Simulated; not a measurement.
## TiSi: equation of state with PBE

TiSi:

```xyz
2
Lattice="1.8162 -2.1176 0.0000 1.8162 2.1176 0.0000 0.0000 0.0000 3.8039" Properties=species:S:1:pos:R:3 pbc="T T T"
Ti    1.8162    0.0000    0.0000
Si    0.0000    0.0000    1.9020
```

The cell comes from a database or a generator and needn't be the stable form of this composition.

```
Program             : unnamed code
Task                : equation of state
Functional          : PBE
Potentials or basis : built-in PAW
Cutoff              : 420 eV
Density cutoff      : 1680 eV
k mesh              : 10 × 10 × 7
Occupations         : fermi-dirac, width 0.05 eV
Spin                : no spin polarisation
```

```json
{
  "Equilibrium volume": "14.64 Å³/atom",
  "Bulk modulus at fixed shape and positions": "137 GPa",
  "Pressure derivative of the bulk modulus": "4.0"
}
```

Energy against volume, from the lowest point:
```tsv
volume (Å³/atom)	energy (meV/atom)
13.752	25.32
14.045	10.96
14.337	2.70
14.630	0.00
14.922	2.33
15.215	9.20
15.508	20.18
```

All runs of the series together: 17 s on 2 threads of Arm Neoverse N1, on a shared host.

Caveat: the cell was scaled at fixed shape and fractional positions, which overstates the stiffness of a crystal with free parameters, most of all of layers and chains.
